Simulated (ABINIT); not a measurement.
TaC:

```
Ta C
1.0
     0.00000    2.22300    2.22300
     2.22300    0.00000    2.22300
     2.22300    2.22300    0.00000
Ta C
1 1
Direct
  0.00000 0.00000 0.00000
  0.50000 0.50000 0.50000
```

Program: ABINIT 10.8.3 (patched build). Alike in all runs: cell as given; smearing fermi-dirac 0.05 eV. Hardware: 1 thread of Arm Neoverse V1, on a shared host.

**Question.** Order these runs on this cell by their wall time, lowest first.
A. task band structure; level WC; potentials or basis JTH PAW PBE v2.0; spin SOC, no magnetisation; k mesh 10 × 10 × 10; cutoff (eV) 544; fine-grid cutoff 1088.46 eV; mesh quality not flagged
B. task single point; level LDA; potentials or basis JTH PAW LDA v2.0; spin off; k mesh 8 × 8 × 8; cutoff (eV) 544; fine-grid cutoff 1088.46 eV; mesh quality not flagged
C. task band structure; level LDA; potentials or basis PseudoDojo NC SR LDA v0.4.1 standard; spin off; k mesh 10 × 10 × 10; cutoff (eV) 1116; mesh quality not flagged
D. task single point; level r2SCAN; potentials or basis JTH PAW PBE v2.0; spin off; k mesh 4 × 4 × 4; cutoff (eV) 653; fine-grid cutoff 1251.72 eV; mesh quality coarse

**Answer.** B (11 s), D (30 s), C (95 s), A (220 s).

Caveats: some runs use coarse meshes.

Runs at the PBE level aren't shown here.
